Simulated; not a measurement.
# Rb (Im-3m): a series of runs

One crystal, Rb, is run at these levels: PBEsol; tasks: relaxation of cell and atoms.

Everything below comes from runs of the program. Logs are shortened: lines on timing, memory, paths and dates and some standing lists are left out, and cuts for length are marked.

### Step 1. The structure

It takes space group Im-3m (No. 229, cubic). Conventional cell: a = 5.605 Å, b = 5.605 Å, c = 5.605 Å, α = 90.00°, β = 90.00°, γ = 90.00°.

### Step 2. Relaxation of cell and atoms, PBEsol, target pressure 10 GPa, at which the enthalpy is minimised

File input.yaml:

```yaml
crystal:
  lattice:
    - [-2.8025, 2.8025, 2.8025]
    - [2.8025, -2.8025, 2.8025]
    - [2.8025, 2.8025, -2.8025]
  atoms:
    - { symbol: Rb, position: [0.0, 0.0, 0.0] }
hamiltonian:
  xc: pbesol
  pseudopotentials: { kind: paw }
kpoints:
  mp_grid: { grid: [7, 7, 7] }
scf:
  occupations: { method: fermi_dirac, width: 0.05 }
output:
  forces: true
  stress: true
  eigenvalues: true
relax:
  f_tol: 0.01
  max_steps: 40
  cell: { stress_tol: 0.05, p_target: 10.0 }
```

Potentials or basis: built-in PAW.

Started as:

```console
> dft run input.yaml --threads 2 --pin off --max-ram 5632MiB --backend cpu --events-out ev --progress --plain --runs-dir out
```

What it wrote:

```text
Warning: RAYON_NUM_THREADS=2 ignored (pool sized by the plan → 2); use --threads N
Engine: dft, x86_64-unknown-linux-gnu
Pseudopotentials: kind: paw
Pseudopotential: Rb, paw, valence charge 9, recommended cutoff 420 eV (normal), Rb.paw
Functional definition: PBEsol
  exchange = pbesol_x
  correlation = pbesol_c
Crystal: 1 atoms, lattice volume = 88.043 Å³
Basis set: ecut = 420 eV, 1721 PW (Γ), exchange–correlation on 72×72×72 points (8 copies of the dense FFT grid, shifted against one another)
Bands: 9, of which v1, the nominal top of the filled ones, is band 5 counted from 1 (4 counted from 0)
Symmetry: 48 space group operations
Space group: Im-3m (ITA 229), of the structure as read, at distance tolerance 4.4e-5 Å
k-points: 20 of 343
Non-local potential: Rb, projectors of the file, l = 0: 3, l = 1: 2, l = 2: 2
PAW form: soft (Blöchl's): semilocal exchange-correlation on the pseudo side does not see the compensation charge
PAW frozen core: Rb, regenerated for the run's functional, and the local potential with it (the file was generated under x = pbe(κ = 0.804, μ = 0.2195149727645171), c = pbe(β = 0.06672455060314922))
PAW one-centre angular grid: Rb, 110 points (default); XC on 64 Gauss nodes
Initial density: superposition of atomic densities (neutral atoms: chi_scale 0, normalization atom), corrected by the library's trained network
Initial wavefunctions: pseudopotential atomic-orbital guess
Functional: x = pbesol(κ = 0.804, μ = 0.12345679012345678), c = pbesol(β = 0.046)
SCF iter   1: F=—  HF=-3216.997056 eV  |F-HF|=—  |Δ(HF+E_count)|=         —  Δρ=6.20e-4  dr2=1.24e-4  ethr=1.77e-3  ⟨swp⟩=7.2  Hψ=1505  notcnv=0
preconditioner: auto → none  [insulator: Δε(μ)=0.156 eV  Ē_g=3.595 eV  σ=0.050 eV  W_gap=0.62  n_scr=12 (ndim 8)  ℏωp=4.0 eV  f_vac=0.000  D(μ)=0.97/eV (n_scr^D=0)  ε∞_Penn≈2.2]
SCF iter   2: F=—  HF=-3216.998121 eV  |F-HF|=—  |Δ(HF+E_count)|=   1.07e-3  Δρ=2.45e-4  dr2=1.86e-5  ethr=1.38e-6  ⟨swp⟩=3.3  Hψ=486  notcnv=0
SCF iter   3: F=—  HF=-3216.998132 eV  |F-HF|=—  |Δ(HF+E_count)|=   1.02e-5  Δρ=5.10e-5  dr2=1.75e-6  ethr=2.07e-7  ⟨swp⟩=2.0  Hψ=274  notcnv=0
SCF iter   4: F=—  HF=-3216.998132 eV  |F-HF|=—  |Δ(HF+E_count)|=   1.53e-7  Δρ=2.02e-5  dr2=1.43e-7  ethr=1.94e-8  ⟨swp⟩=2.6  Hψ=278  notcnv=0
iter 5 did not close the SCF: its close was put off for the readings that it lacked (scf_convergence_deferred on its scf_iter line)
SCF iter   5: F=-3216.998132 eV  HF=-3216.998132 eV  |F-HF|=3.14e-9  |Δ(HF+E_count)|=   1.88e-7  Δρ=1.64e-6  dr2=2.46e-9  ethr=1.59e-9  ⟨swp⟩=2.2  Hψ=255  notcnv=0
SCF iter   6: F=-3216.998132 eV  HF=-3216.998132 eV  |F-HF|=1.00e-11  |Δ(HF+E_count)|=   3.95e-9  Δρ=2.10e-7  dr2=5.50e-11  ethr=2.73e-11  ⟨swp⟩=2.0  Hψ=647  notcnv=0
SCF 1 converged in 6 iterations: F = -3216.998132 eV  dr2 = 5.50e-11
relax step   1: F+E_penalty+E_count = -3216.99813203 eV  Δ(F+E_penalty+E_count) = +0.000e0 eV  max|allowed force component| = 0.000e0 eV/Å  Δτ_max = 0.0000 Å  P = -0.063 GPa  Ω = 88.043 Å³  (6 SCF iters, dr2 threshold 1.00e-7 eV, accepted)
Crystal: 1 atoms, lattice volume = 75.785 Å³
Basis set: ecut = 420 eV, 1481 PW (Γ), exchange–correlation on 72×72×72 points (8 copies of the dense FFT grid, shifted against one another)
Initial density: handed on by an earlier stage of this run
Initial wavefunctions: those handed on with the density
iter 1 solved again at ethr=6.28e-6 eV; its pass at ethr=3.10e-3 eV (dr2=5.65e-4 eV) is discarded
SCF iter   1: F=—  HF=-3216.984911 eV  |F-HF|=—  |Δ(HF+E_count)|=         —  Δρ=5.57e-4  dr2=5.81e-4  ethr=6.28e-6  ⟨swp⟩=2.8  Hψ=1949  notcnv=0
preconditioner: auto → none  [insulator: Δε(μ)=0.150 eV  Ē_g=3.821 eV  σ=0.050 eV  W_gap=0.60  n_scr=12 (ndim 8)  ℏωp=4.3 eV  f_vac=0.000  D(μ)=0.95/eV (n_scr^D=0)  ε∞_Penn≈2.2]
SCF iter   2: F=—  HF=-3216.984655 eV  |F-HF|=—  |Δ(HF+E_count)|=   2.57e-4  Δρ=2.37e-4  dr2=6.01e-5  ethr=6.28e-6  ⟨swp⟩=2.5  Hψ=266  notcnv=0
SCF iter   3: F=—  HF=-3216.984635 eV  |F-HF|=—  |Δ(HF+E_count)|=   2.02e-5  Δρ=7.53e-5  dr2=3.89e-6  ethr=6.68e-7  ⟨swp⟩=1.8  Hψ=227  notcnv=0
SCF iter   4: F=-3216.984634 eV  HF=-3216.984634 eV  |F-HF|=1.22e-9  |Δ(HF+E_count)|=   8.66e-7  Δρ=5.16e-6  dr2=8.74e-9  ethr=1.11e-9  ⟨swp⟩=5.2  Hψ=1136  notcnv=0
SCF 2 converged in 4 iterations: F = -3216.984634 eV  dr2 = 8.74e-9
relax step   2: F+E_penalty+E_count = -3216.98463365 eV  Δ(F+E_penalty+E_count) = +1.350e-2 eV  max|allowed force component| = 0.000e0 eV/Å  Δτ_max = 0.0000 Å  P = +0.477 GPa  Ω = 75.785 Å³  energy of the carried Pulay correction = +1.912e-5 eV  (4 SCF iters, dr2 threshold 1.00e-7 eV, accepted)
Crystal: 1 atoms, lattice volume = 64.537 Å³
Basis set: ecut = 420 eV, 1253 PW (Γ), exchange–correlation on 72×72×72 points (8 copies of the dense FFT grid, shifted against one another)
iter 1 solved again at ethr=1.35e-5 eV; its pass at ethr=3.10e-3 eV (dr2=1.22e-3 eV) is discarded
[... 41 lines left out ...]
SCF 6 converged in 5 iterations: F = -3216.180806 eV  dr2 = 4.51e-10
relax step   6: F+E_penalty+E_count = -3216.18080598 eV  Δ(F+E_penalty+E_count) = +3.691e-1 eV  max|allowed force component| = 0.000e0 eV/Å  Δτ_max = 0.0000 Å  P = +9.801 GPa  Ω = 37.951 Å³  energy of the carried Pulay correction = +1.013e-4 eV  (5 SCF iters, dr2 threshold 1.00e-7 eV, accepted)
Crystal: 1 atoms, lattice volume = 37.638 Å³
Basis set: ecut = 420 eV, 683 PW (Γ), exchange–correlation on 72×72×72 points (8 copies of the dense FFT grid, shifted against one another)
iter 1 solved again at ethr=1.16e-7 eV; its pass at ethr=3.10e-3 eV (dr2=1.05e-5 eV) is discarded
SCF iter   1: F=—  HF=-3216.161458 eV  |F-HF|=—  |Δ(HF+E_count)|=         —  Δρ=1.59e-4  dr2=1.77e-5  ethr=1.16e-7  ⟨swp⟩=3.1  Hψ=1661  notcnv=0
preconditioner: auto → none  [insulator: Δε(μ)=0.254 eV  Ē_g=15.340 eV  σ=0.050 eV  W_gap=0.54  n_scr=12 (ndim 8)  ℏωp=16.0 eV  f_vac=0.000  D(μ)=1.69/eV (n_scr^D=12)  ε∞_Penn≈2.1]
SCF iter   2: F=—  HF=-3216.161451 eV  |F-HF|=—  |Δ(HF+E_count)|=   6.60e-6  Δρ=4.99e-5  dr2=1.25e-6  ethr=1.16e-7  ⟨swp⟩=2.3  Hψ=269  notcnv=0
SCF iter   3: F=—  HF=-3216.161451 eV  |F-HF|=—  |Δ(HF+E_count)|=   2.33e-7  Δρ=1.84e-5  dr2=1.05e-7  ethr=1.10e-9  ⟨swp⟩=6.3  Hψ=984  notcnv=0
SCF iter   4: F=-3216.161451 eV  HF=-3216.161451 eV  |F-HF|=3.18e-11  |Δ(HF+E_count)|=   3.33e-9  Δρ=1.22e-6  dr2=2.91e-10  ethr=1.10e-9  ⟨swp⟩=4.1  Hψ=538  notcnv=0
SCF 7 converged in 4 iterations: F = -3216.161451 eV  dr2 = 2.91e-10
relax step   7: F+E_penalty+E_count = -3216.16145110 eV  Δ(F+E_penalty+E_count) = +1.935e-2 eV  max|allowed force component| = 0.000e0 eV/Å  Δτ_max = 0.0000 Å  P = +10.019 GPa  Ω = 37.638 Å³  energy of the carried Pulay correction = +1.022e-4 eV  (4 SCF iters, dr2 threshold 9.94e-8 eV, accepted)
Basis set: ecut = 420 eV, 683 PW (Γ), exchange–correlation on 50×50×50 points (8 copies of the dense FFT grid, shifted against one another)
Initial wavefunctions: pseudopotential atomic-orbital guess (no wavefunctions were taken with the density)
iter 1 solved again at ethr=3.99e-7 eV; its pass at ethr=3.10e-3 eV (dr2=3.59e-5 eV) is discarded
SCF iter   1: F=—  HF=-3216.161356 eV  |F-HF|=—  |Δ(HF+E_count)|=         —  Δρ=5.93e-5  dr2=1.66e-7  ethr=3.99e-7  ⟨swp⟩=3.2  Hψ=2026  notcnv=0
preconditioner: auto → none  [insulator: Δε(μ)=0.254 eV  Ē_g=15.343 eV  σ=0.050 eV  W_gap=0.54  n_scr=12 (ndim 8)  ℏωp=16.0 eV  f_vac=0.000  D(μ)=1.69/eV (n_scr^D=12)  ε∞_Penn≈2.1]
SCF iter   2: F=—  HF=-3216.161360 eV  |F-HF|=—  |Δ(HF+E_count)|=   3.67e-6  Δρ=2.97e-5  dr2=3.89e-8  ethr=1.85e-9  ⟨swp⟩=2.5  Hψ=276  notcnv=0
SCF iter   3: F=—  HF=-3216.161360 eV  |F-HF|=—  |Δ(HF+E_count)|=   9.04e-8  Δρ=1.98e-6  dr2=1.14e-9  ethr=4.32e-10  ⟨swp⟩=2.2  Hψ=266  notcnv=0
SCF iter   4: F=—  HF=-3216.161360 eV  |F-HF|=—  |Δ(HF+E_count)|=  3.82e-11  Δρ=3.75e-7  dr2=1.76e-11  ethr=1.26e-11  ⟨swp⟩=2.4  Hψ=272  notcnv=0
SCF iter   5: F=-3216.161360 eV  HF=-3216.161360 eV  |F-HF|=9.09e-13  |Δ(HF+E_count)|=  3.18e-11  Δρ=4.79e-8  dr2=1.08e-12  ethr=1.00e-12  ⟨swp⟩=6.2  Hψ=772  notcnv=0
SCF 8 converged in 5 iterations: F = -3216.161360 eV  dr2 = 1.08e-12
relax step   8: F+E_penalty+E_count = -3216.16135965 eV  Δ(F+E_penalty+E_count) = +9.145e-5 eV  max|allowed force component| = 0.000e0 eV/Å  Δτ_max = 0.0000 Å  P = +10.020 GPa  Ω = 37.638 Å³  stress off target by 2.02e-2 GPa  SCF on the basis re-selected at this cell (its energy is not comparable with the rows above)  (5 SCF iters)
basis re-selected at this cell: Δ(F+E_penalty+E_count) = +9.145e-5 eV, ΔP = +0.001 GPa vs the last step (what re-selecting the basis moved, of the pressure what is left beyond the Pulay correction that the steps carried, after the strain that the cell walked since its last selection, with what the two solves' SCF thresholds leave and, on support functions, any second-order correction that the steps lacked; it is no measure of the basis error at this ecutwfc). The dense FFT grid was sized anew with the basis: this SCF ran on 25×25×25 points, the steps before it on 36×36×36, so part of this shift can come from that change (see relax.cell in the input reference). This SCF's stress stands 2.02e-2 GPa from its target on what of the cell is left free (relax.cell.stress_tol is 5.00e-2 GPa) and its largest allowed force component is 0.00e0 eV/Å (relax.f_tol is 1.00e-2 eV/Å): within both
SCF converged after 5 iterations
Free energy (F): -3216.161360 eV
Harris-Foulkes:  -3216.161360 eV  (|F-HF|=9.09e-13)
Internal energy: -3216.149087 eV  (E = F + TS)
E sigma→0 (E₀):  -3216.155223 eV
Entropy (-TS):   -0.012272 eV (-12.272 meV/atom)
Fermi energy:    7.677230 eV
--- Per-component energies (eV) ---
  E_band       = -67.829453
  E_kinetic    = 193.973947
  E_local      = -506.643802  (includes V_loc(G=0)·N_el)
  E_nonlocal   = 176.307051
  E_hartree    = 121.783442
  E_xc         = -129.585278
  E_vxc        = -136.793769  (∫ρ·V_xc dr)
  E_paw        = -2569.459155  (= ΣΔE_a)
  E_vpaw       = -38.239783  (= ΣTr[D̂ρ^β])
  E_aug_tail   = -0.000001  (compensation charges beyond the density's cutoff)
  E_ewald      = -502.648961
  E_core_change = 0.123671  (= ΣΔE_core)
  E_smearing   = -0.012272  (= −TS)
  E_closure    = 0.000000  (closes the sum)
  Σ components = -3216.161360   (vs F -3216.161360, Δ=0.00e0)
--- Forces (eV/Å), atoms counted from 1 ---
  atom   1  Rb     0.00000000    -0.00000000     0.00000000
  max |Σ_I F_I| component: 1.13e-31 eV/Å
--- Stress (GPa, compression-positive) ---
       10.020211       0.000000      -0.000000
        0.000000      10.020211       0.000000
        0.000000      -0.000000      10.020211
  P = ⅓ Tr σ = 10.0202 GPa (100.202 kbar)
--- Band table (eV; the first three rows and the last of 20) ---
  k-point 0: bands = ["-21.3560", "-4.8373", "-4.8373", "-4.8373", "4.6366", "11.9178", "11.9178", "11.9178", "13.8301"]
  k-point 1: bands = ["-21.3223", "-5.1280", "-4.9134", "-4.8424", "5.2437", "11.3278", "11.3491", "12.5209", "13.2854"]
  k-point 2: bands = ["-21.2454", "-5.7069", "-5.0777", "-4.8541", "6.5284", "10.1710", "10.4646", "13.7606", "13.8190"]
  k-point 19: bands = ["-21.0639", "-5.7112", "-5.6487", "-5.6487", "7.7008", "7.7682", "13.8111", "13.8111", "14.0906"]
--- Relaxed structure (7 steps of the walk, 7 accepted, 1 SCFs on fresh bases) ---
  F+E_penalty+E_count = -3216.16135965 eV   max|allowed force component| = 0.000e0 eV/Å   (the final SCF, on the basis selected at the relaxed cell)
  cell:  # Å, volume = 37.6379 Å³
    - [-2.1111639123517336, 2.1111639123517336, 2.1111639123517336]
    - [2.1111639123517336, -2.1111639123517336, 2.1111639123517336]
    - [2.1111639123517336, 2.1111639123517336, -2.1111639123517336]
  atoms:
    - { symbol: Rb, position: [0.0, 0.0, 0.0] }
```

It took 2.6 s on 2 threads of Intel Xeon 6975P-C (Granite Rapids), shared host; peak memory 0.38 GiB.

Results:

```
Free energy                                            : -3216.1614 eV
Relaxed volume                                         : 37.64 Å³/atom
Relaxed cell                                           : a = 3.657 Å, b = 3.657 Å, c = 3.657 Å, α = 109.47°, β = 109.47°, γ = 109.47°
Space group after relaxing (to 0.05 Å)                 : Im-3m (No. 229)
Energy change on relaxing (the enthalpy is what falls) : +836.8 meV/atom
Ionic steps                                            : 8
Pressure after relaxing                                : 10.0 GPa
Band gap on the k mesh                                 : none (metal or under the smearing width)
```

The path:
```tsv
step	energy change (eV)	largest force (eV/Å)	volume (Å³)
1	0.0000	0.0000	88.04
2	0.0135	0.0000	75.78
3	0.0773	0.0000	64.54
4	0.2123	0.0000	54.62
5	0.4482	0.0000	45.78
6	0.8173	0.0000	37.95
7	0.8367	0.0000	37.64
8	0.8368	0.0000	37.64
```

Final structure:
```xyz
1
Lattice="-2.1112 2.1112 2.1112 2.1112 -2.1112 2.1112 2.1112 2.1112 -2.1112" Properties=species:S:1:pos:R:3 pbc="T T T"
Rb    0.0000    0.0000    0.0000
```

Caveat: the volume moved by over 15 %; the plane-wave basis is chosen anew once the cell has moved, so the energies of steps on either side of that aren't comparable; the PAW data sets come from PBE, with cores solved anew for the run's functional, which leaves a small shift of forces and pressure.

[end of part 1 of 2]
